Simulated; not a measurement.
**Kick test of a cell of SnF4**

It was relaxed at this level from a cell as deposited in COD.

Level of theory: DFT PBE, scalar-relativistic, plane waves, PAW. Plane waves to 420 eV, a k mesh through Γ of 8×8×8 on the computed 5-atom cell and Gaussian smearing (0.02 eV); no spin polarisation.

The cell below (5 atoms, space group I4/mmm (No. 139)) is relaxed within its symmetry.

```cif
data_structure
_symmetry_space_group_name_H-M 'P 1'
_symmetry_Int_Tables_number 1
_cell_length_a 5.2628
_cell_length_b 5.2628
_cell_length_c 5.2628
_cell_angle_alpha 133.434
_cell_angle_beta 133.434
_cell_angle_gamma 67.973
_cell_volume 75.53
loop_
_atom_site_label
_atom_site_type_symbol
_atom_site_fract_x
_atom_site_fract_y
_atom_site_fract_z
_atom_site_occupancy
Sn1 Sn 0.00000 0.00000 0.00000 1
F1 F 0.21760 0.21760 0.00000 1
F2 F 0.78240 0.78240 0.00000 1
F3 F 0.50000 0.00000 0.50000 1
F4 F 0.00000 0.50000 0.50000 1
```

For the test a repeat of it with 10 atoms (edges 4.16, 5.26, 7.89 Å) was strained at random (σ = 1.5 % a component), the atoms were moved at random (σ = 0.15 Å), and all was relaxed again on a coarse 4×4×4 mesh (in the run’s order of axes) with 0.10 eV smearing, with no symmetry imposed.

Weakly bound directions are ill-defined at this level, which has no dispersion term.

Task: What happens?

Result: It returns, within 1 meV/atom of the unmoved cell on that mesh and with the same symmetry when read at 0.1 Å. No instability shows in this cell; modes of other wave vectors, which need another repeat, aren't tested.

Wall time of the runs, where recorded: PBE single point (10 atoms), 10 s; PBE cell relaxation (2 runs, 5 to 10 atoms), 41 s to 3.9 min each. They ran on one thread of Arm Neoverse V2. Launch command: `dft run input.yaml --threads 1 --pin off --max-ram 2560MiB --backend cpu --events-out ev --progress --plain --runs-dir out`. The times give a sense of scale, and aren't a controlled comparison. The hosts were shared with other jobs. The program was a development build.
